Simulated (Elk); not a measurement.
**Se: computed DOS**

```
Se
1.0
     1.39427   -4.03900    0.00000
     1.39427    4.03900    0.00000
     0.00000    0.00000    4.61343
Se
2
Direct
  0.93566 0.06434 0.75000
  0.06434 0.93566 0.25000
```

Structure from Materials Project entry mp-1009757 (possibly hypothetical), not relaxed further.

Theory: DFT, PBE, all-electron APW+lo, Dirac cores, scalar-relativistic bands in Elk 11.2.3 with local patches.

Sampling and basis: a Γ-centred 11×11×6 k mesh, Fermi–Dirac smearing of 0.0816 eV, R·Kmax = 8 on the mean sphere radius, lmax = 10, no spin polarisation; no run of a second program bears this one out, and levels, gaps and moments can depend on Elk's basis and start.

Task: Which of the resolved shells contributes most within 0.3 eV of the Fermi level?

Result: Se p, with 56 % of all states there; Se s follows with 4 %.

Task: Tabulate the density of states.

Result: States per eV and cell, averaged over 0.4 eV, from -5.9 to 3.9 eV, with energies (bin centres) from the Fermi level; empty bins are left out. The partial columns, the largest 4 alone, are parts inside the muffin-tin spheres by angular momentum, or the part between the spheres (interstitial), summed over atoms of an element.
```csv
E (eV),total,Se p,interstitial,Se s,Se d
-5.8,1.09,0.56,0.51,0.02,0.01
-5.4,1.23,0.62,0.57,0.02,0.01
-5.0,1.05,0.53,0.49,0.03,0.01
-4.7,1.29,0.68,0.56,0.03,0.01
-4.3,1.36,0.73,0.59,0.03,0.01
-3.9,1.02,0.52,0.46,0.03,0.01
-3.5,1.47,0.75,0.65,0.04,0.02
-3.1,1.63,0.84,0.71,0.05,0.02
-2.7,1.31,0.68,0.57,0.04,0.02
-2.3,1.19,0.62,0.51,0.04,0.02
-2.0,1.25,0.66,0.53,0.04,0.02
-1.6,1.58,0.85,0.66,0.05,0.03
-1.2,1.48,0.80,0.60,0.04,0.03
-0.8,1.22,0.68,0.47,0.04,0.02
-0.4,1.17,0.66,0.44,0.04,0.02
0.0,0.87,0.49,0.32,0.04,0.02
0.4,0.83,0.47,0.30,0.04,0.02
0.7,0.88,0.50,0.32,0.04,0.02
1.1,1.02,0.59,0.36,0.04,0.03
1.5,1.10,0.65,0.39,0.04,0.03
1.9,1.13,0.69,0.39,0.03,0.03
2.3,1.29,0.79,0.43,0.03,0.03
2.7,1.38,0.86,0.46,0.03,0.04
3.1,1.31,0.82,0.43,0.02,0.04
3.4,0.90,0.57,0.28,0.01,0.03
3.8,0.26,0.19,0.06,0.00,0.00
```

The Elk run behind this (2 atoms in its input) took 2.7 min on one thread (processor not recorded).
